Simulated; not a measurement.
BaF2: stiffness from a series of strains

```yaml
crystal:
  lattice:
    - [0.00000, 3.10005, 3.10005]
    - [3.10005, 0.00000, 3.10005]
    - [3.10005, 3.10005, 0.00000]
  atoms:
    - { symbol: Ba, position: [0.00000, 0.00000, 0.00000] }
    - { symbol: F, position: [0.25000, 0.25000, 0.25000] }
    - { symbol: F, position: [0.75000, 0.75000, 0.75000] }
```

Atoms are numbered in the order listed.

The geometry is COD entry 9009004, unchecked; take it as a test cell.

Spin–orbit coupling is left out, though it moves levels of the heavy atoms by tenths of an eV or more.

All numbers below come from DFT, LDA, all-electron LAPW, scalar-relativistic.

The runs use a Γ-centred 8×8×8 k mesh, Fermi–Dirac smearing of 0.01 eV, basis error target 1 meV/atom, no spin polarisation.

The strain is applied along the Cartesian axes of the cell as listed (the other components stay zero). Fractional coordinates are held (clamped ions).

σ is the change of stress from the unstrained cell, whose pressure is -4.56 GPa (positive in compression); in σ tension is positive, so slopes are stress–strain coefficients at that pressure.

Only quantities that a quadratic follows smoothly over the whole series are listed; rougher ones are left out.

```csv
εzz,σzz (GPa),σxx (GPa)
-0.0200,-1.74,-0.68
0.0000,0.00,0.00
0.0100,0.83,0.30
0.0200,1.64,0.57
```

Task: Fit the series and read off the stiffness at zero strain.

Result: Least-squares fits y = p0 + p1 x + p2 x² to the rows give σzz (GPa): p1 = 84.5, p2 = -120; σxx (GPa): p1 = 31.3, p2 = -140. So C11 = 84 GPa and C12 = 31 GPa, which gives B = (C11 + 2 C12)/3 = 49 GPa.

Task: One run, at εzz = -0.0100, is withheld. Predict its row.

Result: The fits give -0.86, -0.33; the run gave -0.86, -0.33.

Cost: 5 timed runs behind this (inputs of 3 atoms) took 25 to 26 s of wall time each (median 25 s), on one thread of Arm Neoverse V1. Launch command: `dft run input.yaml --threads 1 --pin off --max-ram 4096MiB --backend cpu --events-out ev --progress --plain --runs-dir out`. The hosts were shared, so the times are rough. The program was a development build.
